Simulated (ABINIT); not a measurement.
# TePd (P6_3/mmc) in ABINIT: convergence with nband

Aim: find how far nband must go before the results for TePd settle, at PBE. This setting moves, with any that are tied to it; all else stays.

Everything below comes from runs of ABINIT 10.8.3 (patched build). Logs are shortened: lines on timing, memory, paths and dates and some standing lists are left out, and cuts for length are marked. The log counts tension as positive stress, the text compression.

## (1) Starting point

The structure is hexagonal, space group P6_3/mmc (No. 194). The conventional cell has a = 4.152 Å, b = 4.152 Å, c = 5.672 Å, α = 90.00°, β = 90.00°, γ = 120.00°. Te (site symmetry -6m2) is surrounded by 6 Pd at 2.79 Å. Pd (site symmetry -3m) is surrounded by 6 Te at 2.79 Å and 2 Pd at 2.84 Å.

## (2) With nband 25

The input, run.abi:

```
# Pseudopotentials
pp_dirpath "./"
pseudos "Te.GGA_PBE-JTH.xml, Pd.GGA_PBE-JTH.xml"

# Structure
acell 3*1.0 Angstrom
rprim
     4.1521000000     0.0000000000     0.0000000000
    -2.0760500000     3.5958240791     0.0000000000
     0.0000000000     0.0000000000     5.6719000000
ntypat 2
znucl 52 46
natom 4
typat 1 1 2 2
xred
     0.6666666667     0.3333333333     0.7500000000
     0.3333333333     0.6666666667     0.2500000000
     0.0000000000     0.0000000000     0.5000000000
     0.0000000000     0.0000000000     0.0000000000

# Plane-wave basis
ecut 22.0
pawecutdg 44.0
pawxcdev 0

# k points
kptopt 1
ngkpt 7 7 5
nshiftk 1
shiftk 0.0 0.0 0.0

# Exchange and correlation
ixc 11

# Bands and occupations
nband 25
occopt 3
tsmear 0.1 eV

# SCF cycle
nstep 100
tolvrs 1.0e-9

# Output
iomode 3
prtwf 0
prtden 0
prteig 0
prtebands 0
enunit 1
```

Potentials or basis: JTH PAW PBE v2.0.

Command:

```sh
> abinit run.abi > log 2>&1
```

Run time: 17 min. Hardware: 1 thread of Intel Xeon at 2.50GHz (Skylake/Cascade Lake), shared host; peak memory 0.2 GiB.

Results (log left out):

- Free energy: -7464.8235 eV
- Pressure: 5.7 GPa
- Band gap on the k mesh: none (metal or under the smearing width)
- Valence electrons inside the program's atomic spheres: Te 3.08; Pd 16.95

## (3) With nband 26

run.abi: that of step 2 with these lines changed.

```diff
@@ -35,3 +35,3 @@
 # Bands and occupations
-nband 25
+nband 26
 occopt 3
```

Potentials or basis: JTH PAW PBE v2.0.

Command:

```sh
> abinit run.abi > log 2>&1
```

Wall time 7.8 min (1 thread of Intel Xeon at 2.50GHz (Skylake/Cascade Lake), shared host); peak memory 0.2 GiB.

The run converged. Its results:

| Property | Result |
| --- | --- |
| Free energy | -7464.8383 eV |
| Pressure | 5.6 GPa |
| Band gap on the k mesh | none (metal or under the smearing width) |
| Valence electrons inside the program's atomic spheres | Te 3.08; Pd 16.95 |

## (4) With nband 27

run.abi: that of step 3 with these lines changed.

```diff
@@ -35,3 +35,3 @@
 # Bands and occupations
-nband 26
+nband 27
 occopt 3
```

Command:

```sh
> abinit run.abi > log 2>&1
```

Run time: 6.4 min. Hardware: 1 thread of Intel Xeon at 2.50GHz (Skylake/Cascade Lake), shared host; peak memory 0.2 GiB.

The run converged. Its results:

- Free energy: -7464.8383 eV
- Pressure: 5.6 GPa
- Band gap on the k mesh: none (metal or under the smearing width)
- Valence electrons inside the program's atomic spheres: Te 3.08; Pd 16.95

## (5) With nband 29

run.abi: that of step 4 with these lines changed.

```diff
@@ -35,3 +35,3 @@
 # Bands and occupations
-nband 27
+nband 29
 occopt 3
```

Command:

```sh
> abinit run.abi > log 2>&1
```

Run time: 6.4 min. Hardware: 1 thread of Intel Xeon at 2.50GHz (Skylake/Cascade Lake), shared host; peak memory 0.2 GiB.

Results (log left out):

```yaml
Free_energy: -7464.8383 eV
Pressure: 5.6 GPa
Band_gap_on_the_k_mesh: none (metal or under the smearing width)
Valence_electrons_inside_the_program's_atomic_spheres: Te 3.08; Pd 16.95
```

## (6) With nband 33

run.abi: that of step 5 with these lines changed.

```diff
@@ -35,3 +35,3 @@
 # Bands and occupations
-nband 29
+nband 33
 occopt 3
```

Potentials or basis: JTH PAW PBE v2.0.

Command:

```sh
> abinit run.abi > log 2>&1
```

Wall time 6.7 min (1 thread of Intel Xeon at 2.50GHz (Skylake/Cascade Lake), shared host); peak memory 0.21 GiB.

It converged, with:

| Item | Value |
| --- | --- |
| Free energy | -7464.8383 eV |
| Pressure | 5.6 GPa |
| Band gap on the k mesh | none (metal or under the smearing width) |
| Valence electrons inside the program's atomic spheres | Te 3.08; Pd 16.95 |

## (7) With nband 39

run.abi: that of step 6 with these lines changed.

```diff
@@ -35,3 +35,3 @@
 # Bands and occupations
-nband 33
+nband 39
 occopt 3
```

Potentials or basis: JTH PAW PBE v2.0.

Command:

```sh
> abinit run.abi > log 2>&1
```

run.abo:

```text
.Version 10.8.3 of ABINIT
 Symmetries : space group P6_3/m m c (#194); Bravais hP (primitive hexag.)
================================================================================
 Values of the parameters that define the memory need of the present run
     intxc =       0    ionmov =       0      iscf =      17    lmnmax =      18
     lnmax =       6     mgfft =      48  mpssoang =       3    mqgrid =    3201
     natom =       4  nloc_mem =       2    nspden =       1   nspinor =       1
    nsppol =       1      nsym =      24    n1xccc =       1    ntypat =       2
    occopt =       3   xclevel =       2
       mpw =        2835          nfft =       62208          nkpt =          24
 PAW method is used; the additional fine FFT grid is defined by:
   mgfftf=        72    nfftf =    165888
================================================================================
================================================================================

--------------------------------------------------------------------------------
------------- Echo of variables that govern the present computation ------------
--------------------------------------------------------------------------------
 -outvars: echo values of preprocessed input variables --------
            acell      1.8897261259E+00  1.8897261259E+00  1.8897261259E+00 Bohr
              amu      1.27600000E+02  1.06420000E+02
             ecut      2.20000000E+01 Hartree
           enunit           1
              ixc          11
         kptrlatt        7    0    0      0    7    0      0    0    5
          kptrlen      5.35916881E+01
            natom           4
            nband          39
            ngfft          36      36      48
          ngfftdg          48      48      72
             nkpt          24
            nstep         100
             nsym          24
           ntypat           2
           occopt           3
        pawecutdg      4.40000000E+01 Hartree
         pawxcdev           0
           prtden           0
        prtebands           0
           prteig           0
            prtwf           0
            rprim      4.1521000000E+00  0.0000000000E+00  0.0000000000E+00
                      -2.0760500000E+00  3.5958240791E+00  0.0000000000E+00
                       0.0000000000E+00  0.0000000000E+00  5.6719000000E+00
          spgroup         194
           tolvrs      1.00000000E-09
           tsmear      3.67493222E-03 Hartree
            typat      1  1  2  2
           useylm           1
           xangst      2.0760500000E+00  1.1986080264E+00  4.2539250000E+00
                       1.0532755972E-17  2.3972160527E+00  1.4179750000E+00
                      -3.0731713470E-16 -1.3307222284E-16  2.8359500000E+00
                      -3.0731713470E-16 -1.3307222284E-16  0.0000000000E+00
            xcart      3.9231659237E+00  2.2650409021E+00  8.0387532102E+00
                       1.9904024139E-17  4.5300818043E+00  2.6795844034E+00
                      -5.8074521839E-16 -2.5147005613E-16  5.3591688068E+00
                      -5.8074521839E-16 -2.5147005613E-16  0.0000000000E+00
             xred      6.6666666667E-01  3.3333333333E-01  7.5000000000E-01
                       3.3333333333E-01  6.6666666667E-01  2.5000000000E-01
                      -9.2518585385E-17 -3.7007434154E-17  5.0000000000E-01
                      -9.2518585385E-17 -3.7007434154E-17  0.0000000000E+00
            znucl       52.00000   46.00000

================================================================================

 chkinp: Checking input parameters for consistency.

================================================================================
== DATASET  1 ==================================================================

--- !DatasetInfo
iteration_state: {dtset: 1, }
dimensions: {natom: 4, nkpt: 24, mband: 39, nsppol: 1, nspinor: 1, nspden: 1, mpw: 2835, }
cutoff_energies: {ecut:  22.0, pawecutdg:  44.0, }
[... 128 lines left out ...]
       0.333333333333      0.666666666667      0.250000000000
      -0.000000000000     -0.000000000000      0.500000000000
      -0.000000000000     -0.000000000000      0.000000000000
 rms dE/dt=  4.1131E-28; max dE/dt=  5.3853E-28; dE/dt below (all hartree)
    1       0.000000000000     -0.000000000000      0.000000000000
    2      -0.000000000000      0.000000000000      0.000000000000
    3       0.000000000000      0.000000000000      0.000000000000
    4       0.000000000000      0.000000000000      0.000000000000

 cartesian coordinates (angstrom) at end:
    1      2.07605000000000     1.19860802636667     4.25392500000000
    2      0.00000000000000     2.39721605273333     1.41797500000000
    3     -0.00000000000000    -0.00000000000000     2.83595000000000
    4     -0.00000000000000    -0.00000000000000     0.00000000000000

 cartesian forces (hartree/bohr) at end:
    1     -0.00000000000000     0.00000000000000    -0.00000000000000
    2      0.00000000000000    -0.00000000000000    -0.00000000000000
    3     -0.00000000000000    -0.00000000000000    -0.00000000000000
    4     -0.00000000000000    -0.00000000000000    -0.00000000000000
 frms,max,avg= 4.4303378E-29 1.2011037E-28   0.000E+00  0.000E+00  0.000E+00 h/b

 cartesian forces (eV/Angstrom) at end:
    1     -0.00000000000000     0.00000000000000    -0.00000000000000
    2      0.00000000000000    -0.00000000000000    -0.00000000000000
    3     -0.00000000000000    -0.00000000000000    -0.00000000000000
    4     -0.00000000000000    -0.00000000000000    -0.00000000000000
 frms,max,avg= 2.2781713E-27 6.1763236E-27   0.000E+00  0.000E+00  0.000E+00 e/A
 length scales=  1.889726125908  1.889726125908  1.889726125908 bohr
              =  1.000000000000  1.000000000000  1.000000000000 angstroms
 Fermi (or HOMO) energy (eV) =  -0.48166   Average Vxc (eV)= -10.96218
 Eigenvalues (   eV  ) for nkpt=  24  k points:
 kpt#   1, nband= 39, wtk=  0.00408, kpt=  0.0000  0.0000  0.0000 (reduced coord)
 -85.16501  -85.15268  -50.97666  -50.94205  -50.94205  -50.92642  -50.92642  -50.81540
 -14.02394  -11.64494   -7.03897   -5.95383   -5.95383   -4.98022   -4.17956   -4.17956
  -3.74260   -3.74260   -2.64711   -2.64711   -1.61790   -1.61790   -0.77479   -0.05448
   1.25989    1.25989    1.87874    2.85255    4.81772    4.81772    8.11593    8.11593
   8.45456    8.94445    9.63566    9.63566   10.18232   10.18247   10.76373
 prteigrs : prtvol=0 or 1, do not print more k-points.

--- !EnergyTerms
iteration_state     : {dtset: 1, }
comment             : Components of total free energy in Hartree
kinetic             :  3.14202815701822E+01
hartree             :  6.23911264247495E+01
xc                  : -1.67106977297767E+01
Ewald energy        : -1.75437857170690E+02
psp_core            :  2.61559498282459E+01
local_psp           : -1.80123915113357E+02
PAW spherical_terms : -2.20201322835275E+01
internal            : -2.74325244474173E+02
'-kT*entropy'       : -2.49452192147491E-03
total_energy        : -2.74327738996095E+02
total_energy_eV     : -7.46483806380939E+03
...

--- !EnergyTermsDC
iteration_state     : {dtset: 1, }
comment             : '"Double-counting" decomposition of free energy'
band_energy         : -4.07858756278497E+01
Ewald energy        : -1.75437857170690E+02
psp_core            :  2.61559498282459E+01
xc_dc               : -6.31812189702836E+01
PAW spherical_terms : -2.10762516574802E+01
internal            : -2.74325253598058E+02
'-kT*entropy'       : -2.49452192147491E-03
total_energy_dc     : -2.74327748119979E+02
total_energy_dc_eV  : -7.46483831208294E+03
...

--- !EnergyTermsWithPAWCore
iteration_state     : {dtset: 1, }
comment             : 'Components of total free energy, including PAW core contributions'
Total energy        : -2.36812942166745E+04
Total energy DC     : -2.36812942257984E+04
Total energy (eV)   : -6.44400843734645E+05
Total energy DC (eV): -6.44400843982919E+05
...

 Cartesian components of stress tensor (hartree/bohr^3)
  sigma(1 1)= -1.99504333E-04  sigma(3 2)=  0.00000000E+00
  sigma(2 2)= -1.99504334E-04  sigma(3 1)=  0.00000000E+00
  sigma(3 3)= -1.76619593E-04  sigma(2 1)=  0.00000000E+00

-Cartesian components of stress tensor (GPa)         [Pressure=  5.6452E+00 GPa]
- sigma(1 1)= -5.86962013E+00  sigma(3 2)=  0.00000000E+00
- sigma(2 2)= -5.86962016E+00  sigma(3 1)=  0.00000000E+00
- sigma(3 3)= -5.19632783E+00  sigma(2 1)=  0.00000000E+00

== END DATASET(S) ==============================================================
================================================================================

 -outvars: echo values of variables after computation  --------
            acell      1.8897261259E+00  1.8897261259E+00  1.8897261259E+00 Bohr
           etotal     -2.7432774812E+02
            fcart     -8.5793122045E-29  2.9719609264E-29 -0.0000000000E+00
                       1.2011037086E-28 -9.9065364213E-30 -0.0000000000E+00
                      -1.7158624409E-29 -9.9065364213E-30 -0.0000000000E+00
                      -1.7158624409E-29 -9.9065364213E-30 -0.0000000000E+00
            rprim      4.1521000000E+00  0.0000000000E+00  0.0000000000E+00
                      -2.0760500000E+00  3.5958240791E+00  0.0000000000E+00
                       0.0000000000E+00  0.0000000000E+00  5.6719000000E+00
           strten     -1.9950433310E-04 -1.9950433429E-04 -1.7661959303E-04
                       0.0000000000E+00  0.0000000000E+00  0.0000000000E+00
           xangst      2.0760500000E+00  1.1986080264E+00  4.2539250000E+00
                       1.0532755972E-17  2.3972160527E+00  1.4179750000E+00
                      -3.0731713470E-16 -1.3307222284E-16  2.8359500000E+00
                      -3.0731713470E-16 -1.3307222284E-16  0.0000000000E+00
             xred      6.6666666667E-01  3.3333333333E-01  7.5000000000E-01
                       3.3333333333E-01  6.6666666667E-01  2.5000000000E-01
                      -9.2518585385E-17 -3.7007434154E-17  5.0000000000E-01
                      -9.2518585385E-17 -3.7007434154E-17  0.0000000000E+00
 Calculation completed.
```

Wall time 7.3 min (1 thread of Intel Xeon at 2.50GHz (Skylake/Cascade Lake), shared host); peak memory 0.21 GiB.

What came out:

- Free energy: -7464.8383 eV
- Pressure: 5.6 GPa
- Band gap on the k mesh: none (metal or under the smearing width)
- Valence electrons inside the program's atomic spheres: Te 3.08; Pd 16.95

## (8) Result

| nband | energy less the tightest run, at zero smearing (meV/atom) | SCF cycles | CPU time (s) | peak memory (GiB) |
| --- | --- | --- | --- | --- |
| 25 | 3.77 | 82 | 970 | 0.2 |
| 26 | 0.00 | 33 | 450 | 0.2 |
| 27 | 0.00 | 25 | 370 | 0.2 |
| 29 | 0.00 | 23 | 380 | 0.2 |
| 33 | 0.00 | 21 | 400 | 0.21 |
| 39 | 0.00 | 19 | 430 | 0.21 |

Against the tightest run, the energy stays within 1 meV/atom from 26 on. The tightest run that finished is the yardstick and may itself not be fully converged.
